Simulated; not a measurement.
In2GaAs3: a faulty run and its cure

Intended: In2GaAs3, PBEsol, plane waves and PAW. The input:

```yaml
crystal:
  lattice:
    - [-2.140184, 2.140184, 9.060064]
    - [2.140184, -2.140184, 9.060064]
    - [2.140184, 2.140184, -9.060064]
  atoms:
    - { symbol: In, position: [0.336756, 0.336756, 0.0] }
    - { symbol: In, position: [0.663244, 0.663244, 0.0] }
    - { symbol: Ga, position: [0.0, 0.0, 0.0] }
    - { symbol: As, position: [0.25, 0.75, 0.5] }
    - { symbol: As, position: [0.575475, 0.075475, 0.5] }
    - { symbol: As, position: [0.924525, 0.424525, 0.5] }
basis:
  ecutwfc: 420
kpoints:
  mp_grid: { grid: [12, 12, 12] }
hamiltonian:
  xc: pbesol
scf:
  occupations: { method: gaussian, width: 0.1 }
  max_iter: 2
  convergence: { accept_max_iter: true }
  initial_density: { chi_scale: 0, normalization: atom }
output:
  forces: true
  stress: true
  eigenvalues: true
```

Command:

```bash
dft run input.yaml --threads 1 --pin off --max-ram 2560MiB --backend cpu --events-out ev --progress --plain --runs-dir out
```

Output, shortened (HF is the Harris–Foulkes energy, dr2 the density residual in eV):

```text
Warning: output.stress: scf.convergence.accept_max_iter lets an SCF close with its threshold on dr2 unmet. What such a close leaves in the stress no threshold then bounds, and a free energy that looks settled does not show it. To mend it, remove scf.convergence.accept_max_iter
basis.fft_grid_basis auto: the FFT boxes are laid along the combinations [[1, 0, 1], [0, 1, 1], [0, 0, 1]] of the cell's own vectors, 4.280, 4.280 and 9.552 Å long. The dense box has 30×30×64 points. Along the cell's own vectors, as sized, it would have 64×64×64, 4.55 times as many. Of the 8 symmetry operations that the crystal satisfies within crystal.symmetry.tolerance (time reversal apart …
Pseudopotential: In, paw, valence charge 13, recommended cutoff 420 eV (normal)
Pseudopotential: Ga, paw, valence charge 13, recommended cutoff 420 eV (normal)
Pseudopotential: As, paw, valence charge 15, recommended cutoff 420 eV (normal)
Crystal: 6 atoms, lattice volume = 165.994 Å³
Basis set: ecut = 420 eV, 3223 PW (Γ), FFT grids on a1+a3, a2+a3, a3, exchange–correlation on 60×60×128 points (8 copies of the dense FFT grid, shifted against one another)
Bands: 51, of which v1, the nominal top of the filled ones, is band 42 counted from 1 (41 counted from 0)
Symmetry: 8 space group operations
Space group: I-4m2 (ITA 119), of the structure as read, at distance tolerance 5.5e-5 Å
k-points: 163 of 1728 (time reversal used)
PAW frozen core: In, regenerated for the run's functional, and the local potential with it (the file was generated under x = pbe(κ = 0.804, μ = 0.2195), c = pbe(β = 0.0667))
PAW frozen core: Ga, regenerated for the run's functional, and the local potential with it (the file was generated under x = pbe(κ = 0.804, μ = 0.2195), c = pbe(β = 0.0667))
PAW frozen core: As, regenerated for the run's functional, and the local potential with it (the file was generated under x = pbe(κ = 0.804, μ = 0.2195), c = pbe(β = 0.0667))
Initial density: superposition of atomic densities
SCF iter   1: HF=-29235.026541 eV  Δρ=3.09e-2  dr2=2.40e0
SCF iter   2: F=-29234.248776 eV  HF=-29234.431917 eV  Δρ=1.70e-2  dr2=4.81e-1
stopped at the declared iteration budget: scf.max_iter = 2 spent with dr2 = 4.8e-1 eV against the standard gate 1.0e-7 eV (scf.convergence.accept_max_iter; the run is reported unconverged — every observable carries the unconverged density's error)
SCF 1 stopped at its iteration budget after 2 iterations (unconverged): F = -29234.248776 eV  dr2 = 4.81e-1
SCF stopped at the declared iteration budget after 2 iterations (unconverged)
Free energy (F): -29234.248776 eV
E sigma→0 (E₀):  -29234.248670 eV
Entropy (-TS):   -0.000212 eV (-0.035 meV/atom)
Fermi energy:    6.858889 eV
--- Forces (eV/Å), atoms counted from 1 ---
  atom   1  In    -0.00000000     0.00000000     0.04497568
  atom   2  In    -0.00000000     0.00000000    -0.04497568
  atom   3  Ga    -0.00000000     0.00000000     0.00000000
  atom   4  As     0.00000000     0.00000000     0.00000000
  atom   5  As     0.00000000    -0.00000000    -0.02113181
  atom   6  As     0.00000000     0.00000000     0.02113181
--- Stress (GPa, compression-positive) ---
       -2.765584       0.000000      -0.000000
        0.000000      -2.765584       0.000000
       -0.000000       0.000000      -2.435491
  P = ⅓ Tr σ = -2.6556 GPa (-26.556 kbar)
```

**Question.** What is wrong, and how is it cured?

**Answer.** The fault is an unconverged density accepted at the iteration limit. The numbers come from a density that isn't self-consistent. The cure is a higher limit and no acceptance.

The change to the input (which also takes the starting density of the reference run):

```diff
 scf:
-  max_iter: 2
-  convergence: { accept_max_iter: true }
-  initial_density: { chi_scale: 0, normalization: atom }
```

With the mended input the run converges and gives a pressure of -2.69 GPa, a largest force of 0.044 eV/Å, no gap.

Time of the mended run: 5.7 min on 1 thread of Intel(R) Xeon(R) Processor @ 2.50GHz (Skylake/Cascade Lake) (shared host), peak memory 1.1 GiB.